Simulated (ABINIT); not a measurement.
# HgS (F-43m) in ABINIT: further runs

The runs below take HgS through band structure, equation of state, with LDA-PZ, PW91, PBE+D3(BJ).

All numbers are computed with ABINIT 10.8.3 (patched build); they aren't measurements. Logs are shortened: lines on timing, memory, paths and dates and some standing lists are left out, and cuts for length are marked. The log counts tension as positive stress, the text compression.

## 1. Starting point

Symmetry: F-43m, No. 216, cubic system. The conventional cell has a = 5.852 Å, b = 5.852 Å, c = 5.852 Å, α = 90.00°, β = 90.00°, γ = 90.00°. Hg (site symmetry -43m) is surrounded by 4 S at 2.53 Å. Around S (site symmetry -43m) lie 4 Hg at 2.53 Å.

Measurements of this composition are mostly on another form, of space group No. 152.

## 2. Band structure, LDA-PZ

The input, run.abi:

```
ndtset 2

pp_dirpath "./"
pseudos "Hg.LDA_PW-JTH.xml, S.LDA_PW-JTH.xml"

acell 7.8192648251 7.8192648251 7.8192648251
rprim
     0.0000000000     0.7071067812     0.7071067812
     0.7071067812     0.0000000000     0.7071067812
     0.7071067812     0.7071067812     0.0000000000
ntypat 2
znucl 80 16
natom 2
typat 1 2
xred
     0.0000000000     0.0000000000     0.0000000000
     0.7500000000     0.7500000000     0.7500000000

ecut 20.0
pawecutdg 40.0

ixc 2

occopt 3
tsmear 0.00183747

nstep 100

iomode 3
prtwf 0
prteig 0
prtebands 0
prtden1 1

kptopt1 1
ngkpt1 8 8 8
nshiftk1 1
shiftk1 0.0 0.0 0.0
nband1 13
tolvrs1 1.0e-9

iscf2 -2
getden2 1
nband2 17
nbdbuf2 2
tolwfr2 1.0e-12
kptopt2 -9
ndivsm2 8
prteig2 1
prtvol2 -3
kptbounds2
     0.0000000000     0.0000000000     0.0000000000
     0.5000000000     0.0000000000     0.5000000000
     0.5000000000     0.2500000000     0.7500000000
     0.3750000000     0.3750000000     0.7500000000
     0.0000000000     0.0000000000     0.0000000000
     0.5000000000     0.5000000000     0.5000000000
     0.6250000000     0.2500000000     0.6250000000
     0.5000000000     0.2500000000     0.7500000000
     0.5000000000     0.5000000000     0.5000000000
     0.3750000000     0.3750000000     0.7500000000
```

Potentials or basis: JTH PAW LDA v2.0.

Started as:

```
> abinit run.abi > log 2>&1
```

run.abo:

```text
.Version 10.8.3 of ABINIT
 DATASET    1 : space group F-4 3 m (#216); Bravais cF (face-center cubic)
================================================================================
 Values of the parameters that define the memory need for DATASET  1.
     intxc =       0    ionmov =       0      iscf =      17    lmnmax =      18
     lnmax =       6     mgfft =      32  mpssoang =       3    mqgrid =    3001
     natom =       2  nloc_mem =       2    nspden =       1   nspinor =       1
    nsppol =       1      nsym =      24    n1xccc =       1    ntypat =       2
    occopt =       3   xclevel =       1
       mpw =        1456          nfft =       32768          nkpt =          29
 PAW method is used; the additional fine FFT grid is defined by:
   mgfftf=        48    nfftf =    110592
================================================================================
================================================================================

 DATASET    2 : space group F-4 3 m (#216); Bravais cF (face-center cubic)
================================================================================
 Values of the parameters that define the memory need for DATASET  2.
     intxc =       0    ionmov =       0      iscf =      -2    lmnmax =      18
     lnmax =       6     mgfft =      32  mpssoang =       3    mqgrid =    3001
     natom =       2  nloc_mem =       2    nspden =       1   nspinor =       1
    nsppol =       1      nsym =      24    n1xccc =       1    ntypat =       2
    occopt =       3   xclevel =       1
       mpw =        1464          nfft =       32768          nkpt =         139
 PAW method is used; the additional fine FFT grid is defined by:
   mgfftf=        48    nfftf =    110592
================================================================================
================================================================================

--------------------------------------------------------------------------------
------------- Echo of variables that govern the present computation ------------
--------------------------------------------------------------------------------
 -outvars: echo values of preprocessed input variables --------
            acell      7.8192648251E+00  7.8192648251E+00  7.8192648251E+00 Bohr
              amu      2.00590000E+02  3.20660000E+01
             ecut      2.00000000E+01 Hartree
           getden1          0
           getden2          1
             iscf1         17
             iscf2         -2
              ixc           2
           jdtset        1    2
           kptopt1          1
           kptopt2         -9
         kptrlatt        8    0    0      0    8    0      0    0    8
          kptrlen1     6.25541186E+01
          kptrlen2     3.00000000E+01
            natom           2
            nband1         13
            nband2         17
           nbdbuf1          0
           nbdbuf2          2
           ndtset           2
           ndivsm1          0
           ndivsm2          8
            ngfft          32      32      32
          ngfftdg          48      48      48
             nkpt1         29
             nkpt2        139
            nstep         100
             nsym          24
           ntypat           2
           occopt           3
        pawecutdg      4.00000000E+01 Hartree
        prtebands           0
           prteig1          0
           prteig2          1
           prtvol1          0
           prtvol2         -3
            prtwf           0
            rprim      0.0000000000E+00  7.0710678120E-01  7.0710678120E-01
                       7.0710678120E-01  0.0000000000E+00  7.0710678120E-01
                       7.0710678120E-01  7.0710678120E-01  0.0000000000E+00
           shiftk1     0.00000000E+00  0.00000000E+00  0.00000000E+00
           shiftk2     5.00000000E-01  5.00000000E-01  5.00000000E-01
          spgroup         216
           tolvrs1     1.00000000E-09
           tolvrs2     0.00000000E+00
           tolwfr1     0.00000000E+00
           tolwfr2     1.00000000E-12
           tsmear      1.83747000E-03 Hartree
            typat      1  2
           useylm           1
           xangst      0.0000000000E+00  0.0000000000E+00  0.0000000000E+00
                       4.3887749971E+00  4.3887749971E+00  4.3887749971E+00
            xcart      0.0000000000E+00  0.0000000000E+00  0.0000000000E+00
                       8.2935827727E+00  8.2935827727E+00  8.2935827727E+00
             xred      0.0000000000E+00  0.0000000000E+00  0.0000000000E+00
                       7.5000000000E-01  7.5000000000E-01  7.5000000000E-01
            znucl       80.00000   16.00000

================================================================================

 chkinp: Checking input parameters for consistency, jdtset=   1.

[... 224 lines left out ...]
dimensions: {natom: 2, nkpt: 139, mband: 17, nsppol: 1, nspinor: 1, nspden: 1, mpw: 1464, }
cutoff_energies: {ecut:  20.0, pawecutdg:  40.0, }
electrons: {nelect:   1.80000000E+01, charge:   0.00000000E+00, occopt:   3.00000000E+00, tsmear:   1.83747000E-03, }
meta: {optdriver: 0, ionmov: 0, optcell: 0, iscf: -2, paral_kgb: 0, }
...

 mkfilename : getden/=0, take file _DEN from output of DATASET   1.

 Exchange-correlation functional for the present dataset will be:
  LDA: Perdew-Zunger-Ceperley-Alder - ixc=2
  J.P.Perdew and A.Zunger, PRB 23, 5048 (1981)

 Real(R)+Recip(G) space primitive vectors, cartesian coordinates (Bohr,Bohr^-1):
 R(1)=  0.0000000  5.5290552  5.5290552  G(1)= -0.0904314  0.0904314  0.0904314
 R(2)=  5.5290552  0.0000000  5.5290552  G(2)=  0.0904314 -0.0904314  0.0904314
 R(3)=  5.5290552  5.5290552  0.0000000  G(3)=  0.0904314  0.0904314 -0.0904314
 Unit cell volume ucvol=  3.3805142E+02 bohr^3
 Angles (23,13,12)=  6.00000000E+01  6.00000000E+01  6.00000000E+01 degrees

 Coarse grid specifications (used for wave-functions):

 getcut: wavevector=  0.0000  0.0000  0.0000  ngfft=  32  32  32
         ecut(hartree)=     20.000   => boxcut(ratio)=   2.03284

 Fine grid specifications (used for densities):

 getcut: wavevector=  0.0000  0.0000  0.0000  ngfft=  48  48  48
         ecut(hartree)=     40.000   => boxcut(ratio)=   2.15616
--------------------------------------------------------------------------------

================================================================================
 Non-SCF case, kpt    1 (  0.00000  0.00000  0.00000), residuals and eigenvalues=
  8.19E-13  6.65E-13  8.57E-13  8.53E-13  9.32E-13  7.17E-13  7.94E-13  1.76E-13
  7.58E-13  2.02E-13  6.12E-13  7.15E-13  7.45E-13  5.91E-13  8.56E-13  9.65E-12
  3.51E-13
 -3.7283E-01 -1.4681E-01 -1.4681E-01 -1.4681E-01 -1.1313E-01 -1.1313E-01
  9.0554E-02  1.1553E-01  1.1553E-01  1.1553E-01  3.3007E-01  3.3007E-01
  3.3007E-01  4.6759E-01  5.3496E-01  5.3496E-01  5.8768E-01
 Non-SCF case, kpt    2 (  0.02174  0.00000  0.02174), residuals and eigenvalues=
  9.00E-13  7.85E-13  5.03E-13  8.61E-13  2.80E-13  3.78E-13  7.48E-13  7.39E-13
  8.53E-13  3.64E-13  7.72E-13  3.48E-13  9.31E-13  9.53E-13  7.15E-13  1.26E-12
  1.24E-07
[... 948 lines left out ...]
 Non-SCF case, kpt  138 (  0.38393  0.38393  0.73214), residuals and eigenvalues=
  9.38E-13  9.52E-13  8.84E-13  6.78E-13  8.54E-13  3.25E-13  7.92E-13  7.15E-13
  5.16E-13  6.13E-13  4.10E-13  9.67E-13  5.91E-13  8.28E-13  7.15E-13  2.23E-09
  1.51E-04
 -3.4605E-01 -1.3793E-01 -1.2845E-01 -1.2009E-01 -1.1056E-01 -9.1314E-02
 -7.4788E-02  6.7721E-03  4.7232E-02  2.3211E-01  2.8609E-01  4.0041E-01
  4.1858E-01  4.4533E-01  5.3756E-01  6.0789E-01  6.4366E-01
 Non-SCF case, kpt  139 (  0.37500  0.37500  0.75000), residuals and eigenvalues=
  8.59E-13  4.32E-13  9.58E-13  6.14E-13  5.64E-13  6.11E-13  9.26E-13  8.46E-13
  5.39E-13  5.16E-13  6.90E-13  4.41E-13  9.24E-13  9.74E-13  4.47E-13  3.01E-09
  6.75E-06
 -3.4581E-01 -1.3814E-01 -1.2780E-01 -1.2083E-01 -1.1025E-01 -8.9929E-02
 -7.5606E-02  7.0313E-03  4.4866E-02  2.3238E-01  2.8187E-01  4.0447E-01
  4.2351E-01  4.4382E-01  5.4066E-01  6.0616E-01  6.3417E-01

--- !ResultsGS
iteration_state: {dtset: 2, }
comment   : Summary of ground state results
lattice_vectors:
- [  0.0000000,   5.5290552,   5.5290552, ]
- [  5.5290552,   0.0000000,   5.5290552, ]
- [  5.5290552,   5.5290552,   0.0000000, ]
lattice_lengths: [   7.81926,    7.81926,    7.81926, ]
lattice_angles: [ 60.000,  60.000,  60.000, ] # degrees, (23, 13, 12)
lattice_volume:   3.3805142E+02
convergence: {deltae:  0.000E+00, res2:  0.000E+00, residm:  9.998E-13, diffor:  0.000E+00, }
etotal    :  -5.27664481E+01
entropy   :   0.00000000E+00
fermie    :   1.17597340E-01
cartesian_stress_tensor: null
pressure_GPa: null
xred      :
- [  0.0000E+00,   0.0000E+00,   0.0000E+00, Hg]
- [  7.5000E-01,   7.5000E-01,   7.5000E-01,  S]
cartesian_forces: null
force_length_stats: {min: null, max: null, mean: null, }
...

 Integrated electronic density in atomic spheres:
 ------------------------------------------------
 Atom  Sphere_radius  Integrated_density
    1        2.40020          9.98260459
    2        1.90380          3.51462868

================================================================================

 ----iterations are completed or convergence reached----

 Mean square residual over all n,k,spin=   67.701E-14; max=  99.976E-14
 reduced coordinates (array xred) for    2 atoms
       0.000000000000      0.000000000000      0.000000000000
       0.750000000000      0.750000000000      0.750000000000

 cartesian coordinates (angstrom) at end:
    1      0.00000000000000     0.00000000000000     0.00000000000000
    2      4.38877499709447     4.38877499709447     4.38877499709447
 length scales=  7.819264825100  7.819264825100  7.819264825100 bohr
              =  4.137776748651  4.137776748651  4.137776748651 angstroms
 Eigenvalues (hartree) for nkpt= 139  k points:
 kpt#   1, nband= 17, wtk=  1.00000, kpt=  0.0000  0.0000  0.0000 (reduced coord)
  -0.37283   -0.14681   -0.14681   -0.14681   -0.11313   -0.11313    0.09055    0.11553
   0.11553    0.11553    0.33007    0.33007    0.33007    0.46759    0.53496    0.53496
   0.58768
 kpt#   2, nband= 17, wtk=  1.00000, kpt=  0.0217  0.0000  0.0217 (reduced coord)
  -0.37271   -0.14683   -0.14673   -0.14673   -0.11317   -0.11310    0.08804    0.11504
   0.11504    0.11817    0.32868    0.33061    0.33061    0.46963    0.53141    0.53495
   0.58840
 kpt#   3, nband= 17, wtk=  1.00000, kpt=  0.0435  0.0000  0.0435 (reduced coord)
  -0.37234   -0.14690   -0.14648   -0.14648   -0.11329   -0.11302    0.08231    0.11358
   0.11358    0.12426    0.32475    0.33225    0.33225    0.47548    0.52226    0.53492
   0.59063
 kpt#   4, nband= 17, wtk=  1.00000, kpt=  0.0652  0.0000  0.0652 (reduced coord)
  -0.37174   -0.14701   -0.14607   -0.14607   -0.11349   -0.11289    0.07537    0.11121
   0.11121    0.13177    0.31889    0.33491    0.33491    0.48433    0.51047    0.53486
   0.59367
 kpt#   5, nband= 17, wtk=  1.00000, kpt=  0.0870  0.0000  0.0870 (reduced coord)
[... 525 lines left out ...]
   0.05298    0.22925    0.29462    0.38758    0.40673    0.45788    0.53435    0.60098
   0.64657
 kpt# 137, nband= 17, wtk=  1.00000, kpt=  0.3929  0.3929  0.7143 (reduced coord)
  -0.34642   -0.13782   -0.12930   -0.11944   -0.11079   -0.09308   -0.07387    0.00807
   0.04997    0.23114    0.29031    0.39417    0.41292    0.45053    0.53543    0.60608
   0.64881
 kpt# 138, nband= 17, wtk=  1.00000, kpt=  0.3839  0.3839  0.7321 (reduced coord)
  -0.34605   -0.13793   -0.12845   -0.12009   -0.11056   -0.09131   -0.07479    0.00677
   0.04723    0.23211    0.28609    0.40041    0.41858    0.44533    0.53756    0.60789
   0.64366
 kpt# 139, nband= 17, wtk=  1.00000, kpt=  0.3750  0.3750  0.7500 (reduced coord)
  -0.34581   -0.13814   -0.12780   -0.12083   -0.11025   -0.08993   -0.07561    0.00703
   0.04487    0.23238    0.28187    0.40447    0.42351    0.44382    0.54066    0.60616
   0.63417

== END DATASET(S) ==============================================================
================================================================================

 -outvars: echo values of variables after computation  --------
            acell      7.8192648251E+00  7.8192648251E+00  7.8192648251E+00 Bohr
           etotal1    -5.2766448138E+01
            fcart1    -0.0000000000E+00 -0.0000000000E+00 -0.0000000000E+00
                      -0.0000000000E+00 -0.0000000000E+00 -0.0000000000E+00
            rprim      0.0000000000E+00  7.0710678120E-01  7.0710678120E-01
                       7.0710678120E-01  0.0000000000E+00  7.0710678120E-01
                       7.0710678120E-01  7.0710678120E-01  0.0000000000E+00
           strten1     3.9666036726E-05  3.9666036726E-05  3.9666036726E-05
                       0.0000000000E+00  0.0000000000E+00  0.0000000000E+00
           xangst      0.0000000000E+00  0.0000000000E+00  0.0000000000E+00
                       4.3887749971E+00  4.3887749971E+00  4.3887749971E+00
             xred      0.0000000000E+00  0.0000000000E+00  0.0000000000E+00
                       7.5000000000E-01  7.5000000000E-01  7.5000000000E-01
 Calculation completed.
```

It took 2.3 min on 1 thread of Arm Neoverse V1, shared host; peak memory 0.15 GiB.

What came out:

```
Free energy                                           : -1435.8482 eV
Pressure                                              : -1.2 GPa
Band gap on the k mesh                                : none (metal or under the smearing width)
Valence electrons inside the program's atomic spheres : Hg 9.98; S 3.51
```

Levels at the corners of the path, in eV from the Fermi level:
```csv
point,band 6,band 7,band 8,band 9,band 10,band 11,band 12,band 13
Γ,-6.28,-0.74,-0.06,-0.06,-0.06,5.78,5.78,5.78
X,-5.85,-5.01,-2.43,-2.43,3.02,3.13,8.19,9.98
W,-5.49,-5.31,-2.95,-2.44,3.66,5.06,6.49,7.56
K,-5.65,-5.26,-3.01,-1.98,3.12,4.47,7.81,8.32
Γ,-6.28,-0.74,-0.06,-0.06,-0.06,5.78,5.78,5.78
L,-5.88,-5.69,-1.05,-1.05,1.35,6.53,6.53,6.64
U,-5.65,-5.26,-3.01,-1.98,3.12,4.47,7.81,8.32
W,-5.49,-5.31,-2.95,-2.44,3.66,5.06,6.49,7.56
L,-5.88,-5.69,-1.05,-1.05,1.35,6.53,6.53,6.64
K,-5.65,-5.26,-3.01,-1.98,3.12,4.47,7.81,8.32
```

Caveat: spin-orbit coupling is left out, which moves the levels of the heavy elements.

(Part 1 of 2 ends here.)
